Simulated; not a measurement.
An elastic constant from a strain scan in SrAlSiH

Method: DFT PBE, scalar-relativistic, plane waves, PAW. Cutoff 420 eV, Γ-centred 9×9×6 k-points, Gaussian smearing of 0.05 eV. No spin polarisation. Energies are free energies at this smearing, counted from the undisturbed cell; pressure is positive in compression.

The starting cell (relaxed at this level; it needn't be the usual structure):

```
CELL_PARAMETERS angstrom
4.23113 0.00000 0.00000
-2.11557 3.66427 0.00000
0.00000 0.00000 4.94691
ATOMIC_POSITIONS crystal
Sr 0.00000 0.00000 0.00136
Al 0.66667 0.33333 0.46090
Si 0.33333 0.66667 0.55473
H 0.66667 0.33333 0.10601
```

The cell is strained by ε times the Voigt pattern (0, 1, 0, 0, 0, 0) (xx, yy, zz, yz, xz, xy; engineering shear) with fractional coordinates fixed. The cell holds 4 atoms in V0 = 76.70 Å³. The stress column is τ = (1/V0) dE/dε, got from the stress tensor σ (compression positive) at each point as −det(1 + εP) σ : P(1 + εP)⁻¹, with P the pattern as a tensor.

```csv
ε,ΔE (meV/atom),τ (GPa)
-0.0200,?,?
-0.0100,0.927,-1.563
0.0000,0.000,-0.004
0.0050,0.223,0.733
0.0150,1.942,2.126
```

Q: Which combination of elastic constants does this scan measure, and how large is it?

A: For small ε, τ = τ0 + Kε with K = pᵀCp, which for this pattern is C22 in the Cartesian frame shown. The parabola through τ at ε = -0.0100, 0 and 0.0050 has slope K = 150 GPa at zero. The energies per cell, E = NΔE, of the same two points give K = 2[E(ε₊)/ε₊ − E(ε₋)/ε₋]/[(ε₊ − ε₋)V0] = 153 GPa, in agreement. These are clamped-ion values.

Q: Predict the withheld row at ε = -0.0200 from the harmonic law, and compare.

A: ΔE = V0(τ0 ε + Kε²/2)/N = 3.606 meV/atom and τ = -3.01 GPa. The calculation gives 3.791 meV/atom and -3.24 GPa: the energy lies 5 % above the harmonic value, as bonds stiffen under compression.

Forces appear on the atoms along this scan, and letting them relax would lower the energy and soften the response.

Run times: 5 of the runs behind this (PBE single point; inputs of 4 atoms) took 8.9 to 19 s of wall time each (median 18 s), on one thread (processor not recorded). The program was a development build.
